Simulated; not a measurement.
# TaS2: equation of state with PBE

Crystal: TaS2.

```
Ta S
1.0
     1.66881    0.96349    6.32841
    -1.66881    0.96349    6.32841
     0.00000   -1.92698    6.32841
Ta S
1 2
Cartesian
  0.0000 0.0000 3.1658
  0.0000 0.0000 7.9443
  0.0000 0.0000 11.0457
```

Measurements of this composition are mostly on another form, of space group No. 194.

- Program: an electronic-structure code
- Task: equation of state
- Functional: PBE
- Potentials or basis: all-electron LAPW, scalar-relativistic
- Basis error allowed: 0.001 eV/atom
- k mesh: 9 × 9 × 9
- Occupations: fermi-dirac, width 0.05 eV
- Spin: no spin polarisation

* Equilibrium volume: 20.59 Å³/atom
* Bulk modulus at fixed shape and positions: 121 GPa
* Pressure derivative of the bulk modulus: 4.2

Energy against volume, from the lowest point:
| volume (Å³/atom) | energy (meV/atom) |
| --- | --- |
| 19.130 | 44.05 |
| 19.537 | 21.85 |
| 19.944 | 7.62 |
| 20.351 | 0.57 |
| 20.758 | 0.00 |
| 21.165 | 5.28 |
| 21.572 | 15.82 |

All runs of the series together: 6 min on 2 threads of Intel(R) Xeon(R) Processor @ 2.70GHz, with other jobs on the host.

Caveat: the cell was scaled at fixed shape and fractional positions, which overstates the stiffness of a crystal with free parameters, most of all of layers and chains. The run has no spin-orbit coupling, so splittings on Ta are missing.
